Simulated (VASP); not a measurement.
Crystal: InTe.

```
Te In
1.0
     0.00000    3.08000    3.08000
     3.08000    0.00000    3.08000
     3.08000    3.08000    0.00000
Te In
1 1
Direct
  0.50000 0.50000 0.50000
  0.00000 0.00000 0.00000
```

| Property | Result |
| --- | --- |
| Program | VASP 6.6.1 |
| Task | relaxation of cell and atoms |
| Functional | PBEsol |
| Dispersion | D4 |
| Potentials or basis | VASP PAW PBE potentials, release 64 (Te, In_d) |
| Cutoff | 600 eV |
| k mesh | 8 × 8 × 8 |
| Occupations | fermi-dirac, width 0.05 eV |
| Spin | no spin polarisation |

At the start: pressure -1.2 GPa; volume 29.22 Å³/atom.

Task: Where does the relaxation end?

Result: Over 3 steps the energy falls by 2.3 meV/atom and the volume is 28.58 Å³/atom (-2.2 %); space group Fm-3m (No. 225, to 0.05 Å).

Step by step:
| step | energy change (eV) | largest force (eV/Å) | pressure (GPa) | volume (Å³) |
| --- | --- | --- | --- | --- |
| 1 | 0.0000 | 0.0000 | -1.16 | 58.44 |
| 2 | -0.0039 | 0.0000 | 0.45 | 56.67 |
| 3 | -0.0046 | 0.0000 | 0.00 | 57.16 |

Final structure:
```xyz
2
Lattice="0.0000 3.0574 3.0574 3.0574 0.0000 3.0574 3.0574 3.0574 0.0000" Properties=species:S:1:pos:R:3 pbc="T T T"
Te    3.0574    3.0574    3.0574
In    0.0000    0.0000    0.0000
```

Caveat: the PAW data sets were made with another functional, which shifts forces and pressure a little; pairwise dispersion overbinds metals, which lowers pressure and volume.

The PBEsol+D4 cell relaxation behind this (2 atoms in its input) took 45 s on one MPI rank of AMD EPYC 9R45 (Zen 5). Launch command: `mpirun -np 1 vasp_std > vasp.out`. The host was shared with other jobs, which can slow a run.
